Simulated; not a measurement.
# MnSb: the effect of functional

Crystal: MnSb.

```xyz
4
Lattice="4.1500 0.0000 0.0000 -2.0750 3.5940 0.0000 0.0000 0.0000 5.7800" Properties=species:S:1:pos:R:3 pbc="T T T"
Sb    2.0750    1.1980    4.3350
Sb    0.0000    2.3960    1.4450
Mn    0.0000    0.0000    2.8900
Mn    0.0000    0.0000    0.0000
```

Alike in all runs:

- Program: an electronic-structure code
- Task: band structure
- Potentials or basis: all-electron LAPW, scalar-relativistic
- Basis error allowed: 0.002 eV/atom
- k mesh: 7 × 7 × 5
- Occupations: fermi-dirac, width 0.05 eV
- Spin: collinear spin, ferromagnetic start
- Starting moments: [0.0, 0.0, 4.0, 4.0] μB

```tsv
functional	cutoff	pressure (GPa)	moment (μB)
PBEsol	223 eV (chosen from the basis error)	-7.1	6.70
LDA	223 eV (chosen from the basis error)	?	?
r2SCAN	222 eV (chosen from the basis error)	0.4	7.48
```

Task: What does the run with functional LDA give?

Result: Pressure -10.6 GPa; moment 6.51 μB.

Caveats: only a ferromagnetic start was run, and an antiferromagnetic order may lie lower in energy.

Runs at the PBE level aren't shown here.

Wall time of the runs with 4 atoms in the input: LDA band structure, 26 s; PBEsol band structure, 27 s; r2SCAN band structure, 36 s. They ran on 4 threads of Arm Neoverse V2. The times give a sense of scale, and aren't a controlled comparison. The hosts were shared with other jobs. The program was a development build.
